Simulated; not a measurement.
## CuCl: the gap from level to level

A database entry relaxed whole under PBEsol at zero pressure (P6_3mc, No. 186):

```
Cu Cl
1.0
     3.71695    0.00000    0.00000
    -1.85847    3.21897    0.00000
     0.00000    0.00000    6.18270
Cu Cl
2 2
Cartesian
  0.0000 2.1460 0.0536
  1.8585 1.0730 3.1449
  0.0000 2.1460 2.3268
  1.8585 1.0730 5.4181
```

Its volume is 18.49 Å³ an atom, -13.0 % against the entry's 21.25, which is old or was flagged in a check.

Single points on this cell with plane-wave PAW DFT (hybrids 420 eV; fermi-dirac occupations of width 0.020 eV; no moments): HSE06 on a 6×6×4 Γ-centred mesh; PBE0 on a 6×6×4 Γ-centred mesh. A PBEsol run on the same cell placed the band edges, to judge whether these meshes hold them.

Task: How do gap, pressure and charges move from level to level?

Result: The runs give:

```
level  gap (eV), or kind  pressure (GPa)  Bader charge of Cu (e)  Bader charge of Cl (e)
HSE06               2.50             5.1                   +0.62                   -0.62
 PBE0               3.21             5.0                   +0.62                   -0.62
```

PBE0 keeps its exact exchange at long range, where HSE06 screens it, and its gap is wider by 0.71 eV on their common mesh.

Caveats: the relaxation kept the start's symmetry; HSE06 is read on its mesh and at the zone's corners, PBE0 on its mesh alone; the relaxed cell lies far from the entry, by an error of the functional or of the entry; hybrid pressures are good to a few tenths of a GPa; pressure is positive in compression.

Timing: 4 timed runs behind this (inputs of 4 atoms) needed 36 s to 3.4 min of wall time each, on 2 threads of Arm Neoverse V1. Launch command: `dft run input.yaml --threads 2 --pin off --max-ram 5632MiB --backend cpu --events-out ev --progress --plain --runs-dir out`. The hosts were shared, and the program was a development build.
